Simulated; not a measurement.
Crystal: PbS.

```xyz
4
Lattice="2.0800 -5.9913 0.0000 2.0800 5.9913 0.0000 0.0000 0.0000 4.2793" Properties=species:S:1:pos:R:3 pbc="T T T"
Pb    2.0800    4.4268    1.0698
Pb    2.0800   -4.4268    3.2095
S     2.0800    1.7399    1.0698
S     2.0800   -1.7399    3.2095
```

Measurements of this composition are mostly on another form, of space group No. 225.

```yaml
Program: an electronic-structure code
Task: relaxation of cell and atoms
Functional: RPBE
Dispersion: D3(BJ)
Potentials_or_basis: built-in PAW
Cutoff: "420 eV (not typed: the program's choice for these potentials)"
k_mesh: 7 × 7 × 6
Occupations: fermi-dirac, width 0.05 eV
Spin: no spin polarisation
```

At the start: volume 26.66 Å³/atom.

Question: Where does the relaxation end?

Answer: It ends after 10 steps and the volume is 20.14 Å³/atom (-24.5 %); space group Cmcm (No. 63, to 0.05 Å).

Step by step:
```tsv
step	energy change (eV)	largest force (eV/Å)	volume (Å³)
1	0.0000	0.1233	106.65
2	-0.8008	0.5883	92.36
3	-1.1732	0.3219	84.38
4	-1.2349	0.5160	79.07
5	-1.2823	0.1197	80.57
6	-1.2991	0.0397	80.51
7	-1.3001	0.0336	80.59
8	-1.3003	0.0063	80.58
9	-1.3003	0.0007	80.55
10	-1.2984	0.0011	80.55
```

Final structure:
```
Pb S
1.0
     1.85062   -5.17425    0.00000
     1.85062    5.17425    0.00000
     0.00000    0.00000    4.20614
Pb S
2 2
Direct
  0.11871 0.88129 0.25000
  0.88129 0.11871 0.75000
  0.37400 0.62600 0.25000
  0.62600 0.37400 0.75000
```

Caveat: the volume moved by over 15 %; the plane-wave basis is chosen anew once the cell has moved, so the energies of steps on either side of that aren't comparable; the PAW data sets come from PBE, with cores solved anew for the run's functional, which leaves a small shift of forces and pressure.

Time and hardware: the RPBE+D3(BJ) cell relaxation behind this (4 atoms in its input) took 30 s of wall time on 2 threads of AMD EPYC 7B13 (Zen 3), with a peak memory of 0.55 GiB. The command was `dft run input.yaml --threads 2 --pin off --max-ram 5120MiB --backend cpu --events-out ev --progress --plain --runs-dir out`. The host was shared, and the program was a development build.
